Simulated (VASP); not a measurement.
## LuHg under changes of volume

One of the cells (23.934 Å³/atom); the others are scaled copies at fixed shape and fractional positions:

```xyz
2
Lattice="3.6309 0.0000 0.0000 0.0000 3.6309 0.0000 0.0000 0.0000 3.6309" Properties=species:S:1:pos:R:3 pbc="T T T"
Hg    0.0000    0.0000    0.0000
Lu    1.8154    1.8154    1.8154
```

```yaml
Program: VASP 6.6.1
Functional: PBE
Potentials_or_basis: VASP PAW PBE potentials, release 64 (Hg, Lu)
Cutoff: 520 eV
k_mesh: 7 × 7 × 7
Occupations: fermi-dirac, width 0.05 eV
Spin: no spin polarisation
```

```tsv
volume (Å³/atom)	energy over the lowest point (meV/atom)	pressure (GPa)
22.056	62.81	9.2
22.526	?	?
22.995	21.37	4.9
23.934	2.43	1.5
24.403	0.00	0.0
24.872	1.65	-1.3
```

Q: What does the run at 22.526 Å³/atom give?

A: Energy over the lowest point 38.99 meV/atom; pressure 6.9 GPa.

Worked out: A Birch-Murnaghan fit of order 3 (a polynomial in V^(-2/3)) to the other rows has its minimum at 24.44 Å³/atom with B0 = V·E''(V) = 72 GPa and B' = 4.5. It gives 38.95 meV/atom at 22.526 Å³/atom, against the run's 38.99, and -dE/dV = 7.0 GPa, against 6.9.

Energies are extrapolated to zero smearing.

Run times: 6 timed runs behind this (PBE equation of state; inputs of 2 atoms) took 20 to 28 s of wall time each (median 24 s), on one MPI rank of Intel Xeon Platinum 8488C (Sapphire Rapids). Launch command: `mpirun -np 1 vasp_std > vasp.out`. The hosts were shared with other jobs, which can slow a run.
